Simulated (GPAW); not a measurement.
Runs of GPAW 26.7.0 on ZrSe2. Symmetry: P-3m1, No. 164, trigonal system. The conventional cell has a = 3.798 Å, b = 3.798 Å, c = 6.192 Å, α = 90.00°, β = 90.00°, γ = 120.00°. Zr (site symmetry -3m) is surrounded by 6 Se at 2.68 Å. Around Se (site symmetry 3m) lie 3 Zr at 2.68 Å. 

```tsv
task	level	potentials or basis	spin	cell	k mesh	optimizer	fmax	max steps	convergence	band path	gap on the mesh (eV)	pressure (GPa)	relaxed volume (Å³/atom)	largest force (eV/Å)
relaxation of cell and atoms	PBEsol	PAW data sets generated in the run's folder for this functional, pw	off	relaxed	8 × 8 × 5	FIRE	0.05 eV/Å	60	density=1e-05 forces=0.0001	-	0.13	0.1	24.87	0.04
band structure	revPBE	the program's PAW data sets (release 1.2.1) made for this functional, pw	off	as given	8 × 8 × 5	-	-	-	-	GMKGALHA,LM,KH	(b)	3.2	-	0.32
band structure	RPBE	the program's PAW data sets (release 1.2.1) made for this functional, pw	off	as given	8 × 8 × 5	-	-	-	-	GMKGALHA,LM,KH	0.45	3.8	-	0.34
band structure	PBEsol	PAW data sets generated in the run's folder for this functional, pw	SOC, no magnetisation	as given	6 × 6 × 4	-	-	-	-	GMKGALHA,LM,KH	0.17	-1.3	-	0.06
relaxation of cell and atoms	RPBE	the program's PAW data sets (release 1.2.1) made for this functional, pw	off	relaxed	8 × 8 × 5	BFGS	0.05 eV/Å	60	density=1e-05 forces=0.0001	-	(a)	0.0	33.69	-
```

Alike in all rows: cutoff (eV) 600; smearing fermi-dirac 0.05 eV.

**Question.** Fill in the values left out.

**Answer.** (a) 0.59; (b) 0.44.

Caveats: this functional lacks dispersion, which binds the layers, so the pressure and a relaxed spacing across them are unreliable (some runs); the real-space grid changes only in steps as the cell moves (some runs); an odd mesh through Γ misses points on the zone boundary, where band edges often lie (some runs); spin-orbit coupling was added after a scalar SCF, so levels and gaps hold it while energy, forces, pressure and moments don't (some runs); this program's spin-orbit splittings come out too wide for heavy elements (some runs); the volume moved by over 15 % at a fixed basis, so the end points are rough (some runs); this functional lacks dispersion, which binds the layers, so the pressure and a relaxed spacing across them are unreliable, and here the layers came unbound (some runs).

A k mesh can miss the band edges, and rows without SOC leave out spin-orbit coupling on Se, Zr.

Wall times with 3 atoms in the input: PBEsol band structure, 93 s; revPBE band structure, 2 min; RPBE band structure, 2.1 min; PBEsol cell relaxation, 6 min; RPBE cell relaxation, 14 min. They ran on one thread of Arm Neoverse V1. Each time covers all that its run computed. The hosts were shared, so the times are rough.
